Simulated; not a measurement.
## TiCl3 (P6_3/mcm)

Level of theory: PBE+U, U_eff = 4.0 eV (Dudarev form) on Ti d, fully localised double counting, collinear spin, scalar-relativistic, 420 eV, PAW set soft_2, 4×4×3 mesh, Gaussian smearing of 0.05 eV; plane-wave PAW code unnamed.

```
Ti Cl
1.0
     6.27000    0.00000    0.00000
    -3.13500    5.42998    0.00000
     0.00000    0.00000    5.82000
Ti Cl
2 6
Direct
  0.00000 0.00000 0.00000
  0.00000 0.00000 0.50000
  0.31500 0.00000 0.25000
  0.31500 0.31500 0.75000
  0.00000 0.31500 0.25000
  0.68500 0.00000 0.75000
  0.68500 0.68500 0.25000
  0.00000 0.68500 0.75000
```

The structure is that of a cell as deposited in COD, unrelaxed.

Cell and atoms stay fixed. Atoms count from 1 in the text and from 0 in parts of the program's output.

Two runs on this cell converged from different starts. The ends of their outputs, energies left out (λ are the eigenvalues of a shell's occupation matrix):

Run A:

```
Magnetization: 0.0000 μB (33.0000 up, 33.0000 down)
Absolute magnetization: 2.1750 μB (∫|ρ↑−ρ↓|, with the PAW one-centre terms)
Per-site moments (μB) at R_I (Å): [(0.84380, 1.01192), (-0.84380, 1.01192), (0.00000, 1.01192), (0.00000, 1.01192), (0.00000, 1.01192), (0.00000, 1.01192), (0.00000, 1.01192), (0.00000, 1.01192)]
Fermi energy:    3.715942 eV
--- Forces (eV/Å), atoms counted from 1 ---
  atom   1  Ti     0.00000000     0.00000000     0.00000000
  atom   2  Ti     0.00000000     0.00000000     0.00000000
  atom   3  Cl    -0.57993411     0.00000000     0.00000039
  atom   4  Cl    -0.25880589    -0.26910716    -0.00000040
  atom   5  Cl     0.25880589    -0.26910716     0.00000040
  atom   6  Cl     0.57993411     0.00000000    -0.00000039
  atom   7  Cl     0.25880589     0.26910716     0.00000040
  atom   8  Cl    -0.25880589     0.26910716    -0.00000040
--- Stress (GPa, compression-positive) ---
       -0.985116       0.000000       0.000001
        0.000000       0.293229       0.000000
        0.000001       0.000000       9.396186
  P = ⅓ Tr σ = 2.9014 GPa (29.014 kbar)
--- Löwdin populations: 8 sites ---
  site symbol       q [e]    m [muB]
     0     Ti     10.8497     1.0218
     1     Ti     10.8497    -1.0218
     2     Cl      7.3048     0.0000
     3     Cl      7.3394     0.0000
     4     Cl      7.3394     0.0000
     5     Cl      7.3048     0.0000
     6     Cl      7.3394     0.0000
     7     Cl      7.3394     0.0000
--- Occupation matrices: 2 shells (run DFT+U table (all-electron-ortho-atomic); ε = 5.63e-3) ---
  Ti0 d_3D up     Tr n = 1.6964  λ = 0.087 0.104 0.248 0.265 0.991
  Ti0 d_3D dn     Tr n = 0.6838  λ = 0.060 0.075 0.092 0.223 0.233
  Ti1 d_3D up     Tr n = 0.6838  λ = 0.060 0.075 0.092 0.223 0.233
  Ti1 d_3D dn     Tr n = 1.6964  λ = 0.087 0.104 0.248 0.265 0.991
```

Run B:

```
Magnetization: 0.0000 μB (33.0000 up, 33.0000 down)
Absolute magnetization: 2.0442 μB (∫|ρ↑−ρ↓|, with the PAW one-centre terms)
Per-site moments (μB) at R_I (Å): [(0.78340, 1.01192), (-0.78340, 1.01192), (0.00000, 1.01192), (0.00000, 1.01192), (0.00000, 1.01192), (0.00000, 1.01192), (0.00000, 1.01192), (0.00000, 1.01192)]
Fermi energy:    4.270929 eV
--- Forces (eV/Å), atoms counted from 1 ---
  atom   1  Ti     0.00000000     0.00000000     0.00000000
  atom   2  Ti     0.00000000     0.00000000     0.00000000
  atom   3  Cl    -0.26508794     0.00000000    -0.00000031
  atom   4  Cl    -0.13254397    -0.22957289     0.00000031
  atom   5  Cl     0.13254397    -0.22957289    -0.00000031
  atom   6  Cl     0.26508794     0.00000000     0.00000031
  atom   7  Cl     0.13254397     0.22957289    -0.00000031
  atom   8  Cl    -0.13254397     0.22957289     0.00000031
--- Stress (GPa, compression-positive) ---
        0.505441       0.000000       0.000000
        0.000000       0.505441       0.000000
        0.000000       0.000000       4.227780
  P = ⅓ Tr σ = 1.7462 GPa (17.462 kbar)
--- Löwdin populations: 8 sites ---
  site symbol       q [e]    m [muB]
     0     Ti     10.8493     0.9483
     1     Ti     10.8493    -0.9483
     2     Cl      7.3307     0.0000
     3     Cl      7.3307     0.0000
     4     Cl      7.3307     0.0000
     5     Cl      7.3307     0.0000
     6     Cl      7.3307     0.0000
     7     Cl      7.3307     0.0000
--- Occupation matrices: 2 shells (run DFT+U table (all-electron-ortho-atomic); ε = 5.85e-3) ---
  Ti0 d_3D up     Tr n = 1.6601  λ = 0.090 0.090 0.260 0.260 0.961
  Ti0 d_3D dn     Tr n = 0.7176  λ = 0.078 0.078 0.102 0.230 0.230
  Ti1 d_3D up     Tr n = 0.7176  λ = 0.078 0.078 0.102 0.230 0.230
  Ti1 d_3D dn     Tr n = 1.6601  λ = 0.090 0.090 0.260 0.260 0.961
```

Question: Which run lies higher in energy, by how much, and why?

Answer: Run A, by 96.0 meV/atom. Run A has a gap of 1.47 eV; run B has a gap of 2.88 eV. Run A kept 4 symmetry operations, run B 12. Flag on run A: possible saddle point. Both fill the same number of orbitals in each spin with the same magnetic order, so they differ in which orbitals are filled. With J = 0 the Hubbard energy is (U/2) Σ λ(1 − λ), a penalty on fractional natural occupations. The sums Σ λ(1 − λ) over the cell's shells are 2.35 for run B and 2.25 for run A, which at U/2 = 2.00 eV give 4.70 and 4.50 eV per cell. Of the difference of 0.77 eV per cell, the Hubbard term gives -0.20 eV and all other terms 0.97 eV, so the other terms decide the order against the Hubbard term. The other terms are taken on each state's own density, so they aren't the result of a run without U.

Every start opposed the Ti moments, so their parallel order wasn't tried.

In the lower state the fixed cell carries a pressure of 1.7 GPa (the cell is smaller than this level of theory would relax to) and forces up to 0.27 eV/Å; relaxing would change energies and could change the order of close states.

Run A started from: random orbitals: single harmonics, high spin, moments Ti1 1.00; Ti2 -1.00 μB, occupations held for 12 iterations. Run B started from: typed shells with each spin channel wholly full or empty (0+0 electrons), moments Ti1 0.30; Ti2 -0.30 μB, occupations held for 12 iterations. At this level the cell was started in 11 ways. Run B holds the lowest state found for this cell, which doesn't make it the ground state. U wasn't fitted or computed for this material, so the results show what this U gives and needn't match the real solid. A gap on the mesh alone may shrink between mesh points.

Run times: 11 timed runs behind this (inputs of 8 atoms) took 4.8 s to 1.9 min of wall time each (median 24 s), on 4 threads of Arm Neoverse V1. Launch command: `dft run input.yaml --threads 4 --pin off --max-ram 6144MiB --backend cpu --events-out ev --progress --plain --runs-dir out`. The hosts were shared, and the program was a development build.
